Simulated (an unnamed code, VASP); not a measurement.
# BN in two plane-wave programs, part 3 of 3

Wanted: the spread between two codes on one cell, functional and k mesh. The structure shown comes from an earlier run, which isn't shown and may have moved the atoms alone.

VASP 6.6.1 and the unnamed code.

So far: Set-up; the unnamed code: elastic constants, LDA, pair 1; VASP: elastic constants, LDA, pair 1; Side by side.

## Step 5: unnamed code: elastic constants, LDA, pair 2

Level of this step: the unnamed code beside VASP: Kohn-Sham DFT, plane waves, LDA (unnamed code).

Elastic constants are differences of stresses under small strains, so they test the stress and the mesh.

The structure shown comes from an earlier run, which isn't shown and may have moved the atoms alone.

Input file input.yaml:

```yaml
crystal:
  lattice:
    - [2.4889498802, 0.0, 0.0]
    - [-1.2444749401, 2.155493825, 0.0]
    - [0.0, 0.0, 6.4934701679]
  atoms:
    - { symbol: B, position: [0.3333333333, 0.6666666667, 0.25] }
    - { symbol: B, position: [0.6666666667, 0.3333333333, 0.75] }
    - { symbol: "N", position: [0.3333333333, 0.6666666667, 0.75] }
    - { symbol: "N", position: [0.6666666667, 0.3333333333, 0.25] }
kpoints:
  mp_grid: { grid: [12, 12, 4] }
hamiltonian:
  xc: lda
scf:
  occupations: { method: gaussian, width: 0.02 }
output:
  forces: true
  stress: true
  eigenvalues: true
elastic:
  mode: relaxed_ion
  stencil: two_point
```

Command:

```
dft run input.yaml --threads 4 --pin off --max-ram 8192MiB --backend cpu --events-out ev --progress --plain --runs-dir out
```

Numbers of over 12 decimals in the logs are rounded to 6 here.

Output:

```text
[...]
Crystal: 4 atoms, lattice volume = 34.837 Å³
Basis set: ecut = 420 eV, 663 PW (Γ)
Bands: 12, of which v1, the nominal top of the filled ones, is band 8 counted from 1 (7 counted from 0)
Symmetry: 24 space group operations
[...]
k-points: 57 of 576
[...]
2.000e-3       0.0741       -1052.6934733       4   11208    702   relax 0 steps, max|allowed force component| 8.88e-16 eV/Å
[...]
δ    σ_23 (GPa)             F (eV)   n_scf  n_hpsi   n_pw
    -2.000e-3      -0.0100       -1052.6934348       6   29950    698   relax 1 steps, max|allowed force component| 1.64e-5 eV/Å
     2.000e-3       0.0100       -1052.6934348       6   29955    698   relax 1 steps, max|allowed force component| 1.85e-5 eV/Å
[key lines of the parts left out:]
SCF converged after 9 iterations
Free energy (F): -1052.693438 eV
Fermi energy:    6.858985 eV
P = ⅓ Tr σ = -0.0082 GPa (-0.082 kbar)
```

The job ended after 9.1 s (4 threads of Arm Neoverse V2, shared host; peak memory 0.36 GiB).

## Step 6: VASP: elastic constants, LDA, pair 2

The same cell, functional (in two slightly different forms), mesh and smearing now go to VASP, with its own data sets.

Input file INCAR:

```
SYSTEM = BN
PREC = Accurate
ENCUT = 600
EDIFF = 1E-08
NELM = 120
ISMEAR = 0
SIGMA = 0.02
LREAL = .FALSE.
ALGO = Normal
GGA = PW92
NBANDS = 14
LORBIT = 11
LWAVE = .FALSE.
LCHARG = .FALSE.
ISIF = 3
IBRION = 6
NFREE = 2
POTIM = 0.015
NSW = 1
LASPH = .TRUE.
GGA_COMPAT = .FALSE.
EFERMI = MIDGAP
KPAR = 2
```

Input file POSCAR:

```
BN
1.0
    2.4889498802      0.0000000000      0.0000000000
   -1.2444749401      2.1554938250      0.0000000000
    0.0000000000      0.0000000000      6.4934701679
B N
2 2
Direct
    0.3333333334      0.6666666668      0.2500000000
    0.6666666668      0.3333333334      0.7500000000
    0.3333333334      0.6666666668      0.7500000000
    0.6666666668      0.3333333334      0.2500000000
```

Input file KPOINTS:

```
Automatic mesh
0
Gamma
12 12 4
0 0 0
```

The projector-augmented-wave data sets are B and N (LDA family, release 64).

Command:

```
mpirun -np 2 vasp_std
```

Output:

```text
[banner, memory and clock lines left out]
running    2 mpi-ranks, on    1 nodes
[...]
[... a notice as in an earlier step ...]

 LDA part: xc-table for (Slater(with rela. corr.)+PW92), standard interpolation
 POSCAR, INCAR and KPOINTS ok, starting setup
[...]
entering main loop
       N       E                     dE             d eps       ncg     rms          rms(c)
DAV:   1     0.570037182440E+02    0.57004E+02   -0.87611E+03  1596   0.118E+03
DAV:   2    -0.389355219071E+02   -0.95939E+02   -0.86659E+02  2214   0.247E+02
DAV:   3    -0.426851319757E+02   -0.37496E+01   -0.37241E+01  2112   0.489E+01
DAV:   4    -0.427120977327E+02   -0.26966E-01   -0.26946E-01  1956   0.469E+00
[...]
DAV:  12    -0.386298331844E+02    0.48626E-06   -0.64967E-06  1818   0.197E-02    0.122E-03
DAV:  13    -0.386298331688E+02    0.15544E-07   -0.34043E-07  2040   0.428E-03    0.506E-04
DAV:  14    -0.386298331738E+02   -0.49995E-08   -0.35475E-09  1332   0.529E-04
   1 F= -.38629833E+02 E0= -.38629833E+02  d E =0.000000E+00
[... from here on, the cycles between the ionic steps are left out ...]
   2 F= -.38607376E+02 E0= -.38607376E+02  d E =0.000000E+00
   3 F= -.38605378E+02 E0= -.38605378E+02  d E =0.000000E+00
  12 F= -.38629714E+02 E0= -.38629714E+02  d E =0.000000E+00
  13 F= -.38629714E+02 E0= -.38629714E+02  d E =0.000000E+00
  14 F= -.38625011E+02 E0= -.38625011E+02  d E =0.000000E+00
  15 F= -.38625011E+02 E0= -.38625011E+02  d E =0.000000E+00
  16 F= -.38628279E+02 E0= -.38628279E+02  d E =0.000000E+00
  17 F= -.38628279E+02 E0= -.38628279E+02  d E =0.000000E+00
  18 F= -.38625003E+02 E0= -.38625003E+02  d E =0.000000E+00
  19 F= -.38625003E+02 E0= -.38625003E+02  d E =0.000000E+00
  20 F= -.38628257E+02 E0= -.38628257E+02  d E =0.000000E+00
  21 F= -.38628257E+02 E0= -.38628257E+02  d E =0.000000E+00
 Finite differences progress:
  Degree of freedom:  10/ 10
  Displacement:        2/  2
  Total:              20/ 20
```

OUTCAR, selected parts (step 6):

```text
  Total        0.0151621      0.0151621     -0.0550764      0.0000000     -0.0000000      0.0000000
  in kB        0.6973183      0.6973183     -2.5330064      0.0000000     -0.0000000      0.0000000
  external PRESSURE =      -0.3794566 kB  Pullay stress =       0.0000000 kB

 POSITION                                       TOTAL-FORCE (eV/Angst)
 -----------------------------------------------------------------------------------
      0.00000      1.43700      1.62337        -0.000000     -0.000000      0.013614
      1.24447      0.71850      4.87010         0.000000     -0.000000     -0.204329
      0.00000      1.43700      4.85510         0.000000      0.000000      0.210195
      1.24447      0.71850      1.62337         0.000000      0.000000     -0.019480
 -----------------------------------------------------------------------------------
    total drift:                               -0.000000     -0.000000      0.000207

  FREE ENERGIE OF THE ION-ELECTRON SYSTEM (eV)
  ---------------------------------------------------
  free  energy   TOTEN  =       -38.6282565529 eV

  energy  without entropy=      -38.6282565529  energy(sigma->0) =      -38.62825655

[... 3 further parts left out ...]
[key lines of the parts left out:]
E-fermi :   4.4587
```

Levels, forces or a CONTCAR printed for this step are those of its last displaced cell, not of the structure at rest.

## Step 7: Differences

What differs besides the data sets and the points named for the pairs above, as far as they apply: the cutoff is 420 eV in the unnamed code and 600 eV in VASP. Total energies have different zeros and are not compared.

Compared:

| quantity | unnamed code | VASP | difference |
| --- | --- | --- | --- |
| C11 (GPa) | 917.6 | 917.7 | -0.02 % |
| C22 (GPa) | 917.6 | 917.7 | -0.02 % |
| C33 (GPa) | 27.6 | 27.0 | +2.09 % |
| C12 (GPa) | 219.4 | 218.5 | +0.38 % |
| C13 (GPa) | 2.3 | 1.6 | +43.84 % |
| C23 (GPa) | 2.3 | 1.6 | +43.84 % |
| C44 (GPa) | 5.0 | 5.1 | -1.32 % |
| C55 (GPa) | 5.0 | 5.1 | -1.32 % |
| C66 (GPa) | 349.1 | 349.6 | -0.14 % |

## Step 8: What came out

* difference in C13 (elastic constants, LDA, pair 1): 52 %
* difference in C13 (elastic constants, LDA, pair 2): 44 %

What this shows: The difference in C13 is 52 % (elastic constants, LDA, pair 1), beyond the 5 % picked in this series as the mark of a large difference. Such differences can come from data sets, numerical settings and the points named under the comparisons, not from the functional's error against experiment.

[Lines on the potential files, build, host, timing and source positions are cut from VASP's logs without a mark.]

[Logs are printed without paths, hosts, clocks, repeated set-up lines and the standing remarks that a program may print on its own settings, such as how far it seeks lower states.]

[Hosts, paths, dates, database ids (printed as entryN), source tags and the programs' standing remarks are cut or masked in the printed files.]

[VASP runs that did not converge can be left out without a line of their own.]
